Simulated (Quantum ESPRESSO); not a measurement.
## TaRu under changes of volume

One of the cells (16.185 Å³/atom); the others are scaled copies at fixed shape and fractional positions:

```xyz
2
Lattice="3.1870 0.0000 0.0000 0.0000 3.1870 0.0000 0.0000 0.0000 3.1870" Properties=species:S:1:pos:R:3 pbc="T T T"
Ta    1.5935    1.5935    1.5935
Ru    0.0000    0.0000    0.0000
```

```yaml
Program: Quantum ESPRESSO 7.5
Functional: LDA
Potentials_or_basis: GBRV 1.5 LDA
Cutoff: 762 eV
Density_cutoff: 6095 eV
k_mesh: 8 × 8 × 8
Occupations: fermi-dirac, width 0.05 eV
Spin: no spin polarisation
```

```csv
volume (Å³/atom),energy over the lowest point (meV/atom),pressure (GPa)
15.214,0.00,-0.6
15.538,6.99,-6.3
15.861,24.90,-11.4
16.185,52.50,-15.9
16.509,88.84,-20.0
16.833,132.91,-23.6
17.156,?,?
```

**Question.** What does the run at 17.156 Å³/atom give?

**Answer.** Energy over the lowest point 183.87 meV/atom; pressure -26.8 GPa.

Worked out: A Birch-Murnaghan fit of order 3 (a polynomial in V^(-2/3)) to the other rows has its minimum at 15.18 Å³/atom, just outside them, with B0 = V·E''(V) = 287 GPa and B' = 4.4. It gives 183.71 meV/atom at 17.156 Å³/atom, against the run's 183.87, and -dE/dV = -26.8 GPa, against -26.8.

Energies are extrapolated to zero smearing.

Run times: 7 timed runs behind this (LDA single point; inputs of 2 atoms) took 12 to 14 s of wall time each (median 13 s), on 2 MPI ranks of Arm Neoverse V2. Launch command: `OMP_NUM_THREADS=1 mpirun -n 2 pw.x -nk 2 -in pw.in > pw.out`. The hosts were shared, so the times are rough.
